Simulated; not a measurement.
Input and command of a calculation (plane waves; scalar-relativistic PAW potentials unless the input names others):

```yaml
crystal:
  lattice:
    - [2.8882764708, 0.0, 0.0]
    - [-1.4441382354, 2.5013207969, 0.0]
    - [0.0, 0.0, 4.3848426969]
  atoms:
    - { symbol: Rh, position: [0.6666666667, 0.3333333333, 0.75] }
    - { symbol: Rh, position: [0.3333333333, 0.6666666667, 0.25] }
basis:
  ecutwfc: "30 meV"
kpoints:
  mp_grid: { grid: [24, 24, 14] }
hamiltonian:
  xc: pbe
scf:
  occupations: { method: gaussian, width: 0.15 }
  max_iter: 50
output:
  forces: true
  eigenvalues: true
  stress: true
```

```bash
dft run input.yaml --threads 1 --pin off --max-ram 2560MiB --backend cpu --events-out ev --progress --plain --runs-dir out
```

**Question.** Will this input run?

**Answer.** The program refuses it, because of a cutoff in the wrong unit (basis.ecutwfc: 420 → "30 meV"). With the sound run's settings it is accepted.

Abridged log:
```
Error: inconsistent input (basis.ecutwfc, kpoints): the smallest per-k basis holds n_pw = 0 plane waves (k-point 1, counted from 0 among those solved) but the deck needs at least 18 band(s) per channel, and no run solves more bands than the smallest per-k basis has plane waves; raise basis.ecutwfc until the smallest per-k basis, which caps the automatic band count, holds at least 18 plane waves
```